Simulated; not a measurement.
**Cs₃Bi₂Cl₉: a ladder of calculations**

Cell of run 1: a Materials Project structure (computed, not necessarily an observed phase), taken as it stands.

Space group P321 (No. 150); a = 7.6889, c = 9.4997 Å, γ = 120.00°.

```
site  Wyckoff  site symmetry       x       y       z
 Cs1       1a            32.  0.0000  0.0000  0.0000
 Cs2       2d            3..  0.6667  0.3333  0.6595
  Bi       2d            3..  0.6667  0.3333  0.1866
 Cl6       3e            .2.  0.4824  0.0000  0.0000
 Cl9       6g              1  0.1623  0.8215  0.6651
```

One atom of each set is listed.

Relaxed positions (PBE, cell held):

Cs1 (0.0000, 0.0000, 0.0000)
Cs2 (0.6667, 0.3333, 0.6588)
Bi (0.6667, 0.3333, 0.1875)
Cl6 (0.4827, 0.0000, 0.0000)
Cl9 (0.1611, 0.8228, 0.6644)

All runs are DFT with the program (plane waves and PAW, scalar-relativistic unless spin–orbit coupling is named, Γ-centred meshes, Fermi–Dirac smearing where given) in this cell.

Run 1: PBE, atoms as given; 420 eV, 4×4×3 k-points, smearing 0.02 eV.
Run 2: PBE, atoms relaxed; 420 eV, 4×4×3 k-points, smearing 0.02 eV.
Run 3: r2SCAN, at the relaxed atoms; 500 eV, 4×4×3 k-points, smearing 0.02 eV.

```csv
run,Bi V_zz (η),Cl6 V_zz (η),Cl9 V_zz (η)
1,-4.85 (0.00),10.68 (0.04),12.07 (0.02)
```

The results of the other runs, out of order. V_zz in 10²¹ V/m²; 3 of the 5 sets of like atoms are followed.

```json
{"result": "A", "Bi V_zz (η)": "-4.13 (0.00)", "Cl6 V_zz (η)": "10.90 (0.04)", "Cl9 V_zz (η)": "12.19 (0.02)"}
{"result": "B", "Bi V_zz (η)": "-4.62 (0.00)", "Cl6 V_zz (η)": "10.11 (0.03)", "Cl9 V_zz (η)": "11.75 (0.02)"}
```

Question: Which result belongs to which run?

Answer: A is run 2, B is run 3. Taken one at a time, the functional (r2SCAN with its higher cutoff) moves the tensors on these sites by up to 0.79 (largest principal value of the change, on Cl6), the positions of the atoms (as given or relaxed) by 0.71 (Bi).

Leaving out spin–orbit coupling shifts gradients on Bi by a few per cent, and by more where contributions nearly cancel.

Time and hardware: 3 timed runs behind this (inputs of 14 atoms) took 40 to 86 s of wall time each, on one thread of Intel Xeon Platinum 8259CL (Skylake/Cascade Lake). Launch command: `dft run input.yaml --threads 1 --pin off --max-ram 2560MiB --backend cpu --events-out ev --progress --plain --runs-dir out`. The hosts were shared, and the program was a development build.
